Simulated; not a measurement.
Predict the output of the script below (the Python package of the program (0.2.0)).

The script, `eu2si3ni.py`:
```python
'''Write the input file for Eu2Si3Ni without running it.'''

import dft as az


def main() -> None:
    crystal = (
        az.Lattice.from_parameters(4.04046, 4.04046, 8.80309, alpha=90, beta=90, gamma=120)
        .space_group(187)
        .atom('Eu', (1 / 3, 2 / 3, 0.24181))
        .atom('Si', (2 / 3, 1 / 3, 0.5))
        .atom('Si', (0.0, 0.0, 0.0))
        .atom('Si', (0.0, 0.0, 0.5))
        .atom('Ni', (2 / 3, 1 / 3, 0.0))
        .moments(Eu=7, Ni=1.5)
    )

    setup = (
        crystal.calculation()
        .spin('collinear')
        .scf(tolerance=1e-08)
        .occupations('cold', width=0.1)
        .pseudopotentials('paw')
        .kpoints(6, 6, 3, center='gamma')
        .functional(az.Functional.PBESOL)
        .forces()
        .stress()
    )
    print(setup.to_yaml(atoms='all'))


if __name__ == '__main__':
    main()
```

`python eu2si3ni.py` gives:
```text
crystal:
  lattice:
    - [4.04046, 0.0, 0.0]
    - [-2.0202299999999993, 3.4991410029748735, 0.0]
    - [5.390337995553036e-16, 9.336339278266837e-16, 8.80309]
  atoms:
    - { symbol: Eu, position: [0.3333333333333333, 0.6666666666666666, 0.24181] }
    - { symbol: Eu, position: [0.3333333333333333, 0.6666666666666666, 0.75819] }
    - { symbol: Si, position: [0.6666666666666666, 0.3333333333333333, 0.5] }
    - { symbol: Si, position: [0.0, 0.0, 0.0] }
    - { symbol: Si, position: [0.0, 0.0, 0.5] }
    - { symbol: Ni, position: [0.6666666666666666, 0.3333333333333333, 0.0] }
kpoints:
  mp_grid:
    grid: [6, 6, 3]
    shift: [0.0, 0.0, 0.0]
hamiltonian:
  xc: pbesol
  pseudopotentials:
    kind: paw
magnetization:
  spin_polarized: true
  per_species:
    Eu: 7.0
    Ni: 1.5
scf:
  convergence:
    dr2_threshold: 1.0e-08
  occupations:
    method: cold
    width: 0.1
output:
  forces: true
  stress: true
```

The input is only written out: it wasn't run, and its settings aren't tested. The structure comes from a database and needn't be a stable phase.

Timing: the run behind this (6 atoms in its input) took 0.4 s of wall time on one thread of Arm Neoverse V1. The host was shared, and the program was a development build.
